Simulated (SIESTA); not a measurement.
A run of SIESTA 5.4.2 is set up as follows.

The input NiPt.fdf:

```
SystemName                      NiPt
SystemLabel                     NiPt
NumberOfSpecies                 2
NumberOfAtoms                   2
%block ChemicalSpeciesLabel
  1  78 Pt
  2  28 Ni
%endblock ChemicalSpeciesLabel

LatticeConstant                 1.0 Ang
%block LatticeVectors
     1.3535998424     0.7815012334     4.2296453483
    -1.3535998424     0.7815012334     4.2296453483
     0.0000000000    -1.5630024668     4.2296453483
%endblock LatticeVectors
AtomicCoordinatesFormat         Fractional
%block AtomicCoordinatesAndAtomicSpecies
     0.4818070000     0.5124070000     0.5031530000  1  Pt
     0.0139540000    -0.0081500000    -0.0108820000  2  Ni
%endblock AtomicCoordinatesAndAtomicSpecies

%block kgrid.MonkhorstPack
   11   0   0  0.0
    0  11   0  0.0
    0   0  11  0.0
%endblock kgrid.MonkhorstPack
XC.Functional                   GGA
XC.Authors                      PBEsol
PAO.BasisSize                   DZP
PAO.EnergyShift                 0.003 Ry
Mesh.Cutoff                     800 Ry
Spin                            polarized
%block DM.InitSpin
    1   0.000
    2   1.000
%endblock DM.InitSpin
OccupationFunction              FD
ElectronicTemperature           0.05 eV
MaxSCFIterations                200
SCF.MustConverge                false
SCF.Mixer.Method                Pulay
SCF.Mixer.Weight                0.1
SCF.Mixer.History               10
SCF.DM.Tolerance                5.0e-05
SCF.H.Tolerance                 1.0e-03 eV
WriteForces                     true
Charge.Mulliken                 end
%block PAO.Basis
  Pt 5
  n=5 0 2
    2.732 0.000
  n=6 0 2
    7.268 0.000
  n=5 1 2
    3.260 0.000
  n=6 1 1
    7.268
  n=5 2 2
    5.669 0.000
  Ni 5
  n=3 0 2
    2.437 0.000
  n=4 0 2
    7.067 0.000
  n=3 1 2
    2.721 0.000
  n=4 1 1
    7.067
  n=3 2 2
    4.466 0.000
%endblock PAO.Basis
```

Potentials or basis: PseudoDojo 0.4 standard (PBEsol files), DZP (energy shift 0.003 Ry; two zetas on semicore shells).

The run is started by

```sh
$ siesta < NiPt.fdf > NiPt.out 2>&1
```

(1) What does it give for the band gap on the k mesh?

(2) What does it give for the largest force?

(3) Estimate the site moments.

(4) Predict the net moment.

Answers

(1) none (metal or under the smearing width).

(2) 0.256 eV/Å.

(3) Pt +0.22; Ni +0.83 μB.

(4) 1.05 μB per cell.

Caveat: the basis of atomic orbitals isn't converged, which shifts pressures, moduli and gaps.

The PBEsol single point behind this (2 atoms in its input) took 4.3 min of wall time on one thread of Arm Neoverse V1. The host was shared with other jobs.
